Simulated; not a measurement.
The system is Fe2O3.

```
Fe O
1.0
     4.36155   -2.51777    0.00000
     4.36155    2.51777    0.00000
    -2.90627    0.00000    4.58386
Fe O
4 6
Direct
  0.85527 0.35527 0.06581
  0.64473 0.14473 0.43419
  0.14473 0.64473 0.93419
  0.35527 0.85527 0.56581
  0.75700 0.94500 0.75200
  0.05500 0.24300 0.74800
  0.24300 0.05500 0.24800
  0.94500 0.75700 0.25200
  0.44100 0.55900 0.75000
  0.55900 0.44100 0.25000
```

Base run:

| Property | Result |
| --- | --- |
| Program | unnamed code |
| Functional | PBEsol |
| Potentials or basis | built-in PAW |
| Cutoff | 420 eV (not typed: the program's choice for these potentials) |
| k mesh | 7 × 7 × 6 |
| Occupations | fermi-dirac, width 0.05 eV |
| Spin | no spin polarisation |

Its results: band gap on the k mesh none (metal or under the smearing width); pressure -35.1 GPa; largest force 0.607 eV/Å.

Q: The run is repeated on the same cell with these changes: spin from no spin polarisation to collinear spin, antiferromagnetic start. What comes out?

A: Band gap on the k mesh 0.51 eV, indirect (least direct gap 0.53 eV); pressure -9.2 GPa; net moment 0.00 μB per cell; site moments Fe +3.29, -3.29; O +0.01, -0.01, -0.00 μB; largest force 0.629 eV/Å.

Caveats: the PAW data sets come from PBE, with cores solved anew for the run's functional, which leaves a small shift of forces and pressure; the pressure on the cell as given is tens of GPa (some runs); semilocal functionals often make such compounds metallic where correlation or magnetic order opens a gap, which also shifts bond lengths (some runs); odd divisions of the mesh miss points on the zone boundary, where band edges often lie, so the gap on the mesh can be too wide (some runs).

A k mesh can miss the band edges.

Time and hardware: of two timed runs behind this (PBEsol single point; inputs of 10 atoms), the shorter needed 7.9 s of wall time and the longer 52 s, on 4 threads of Arm Neoverse V2. Launch command: `dft run input.yaml --threads 4 --pin off --max-ram 11264MiB --backend cpu --events-out ev --progress --plain --runs-dir out`. The hosts were shared, and the program was a development build.
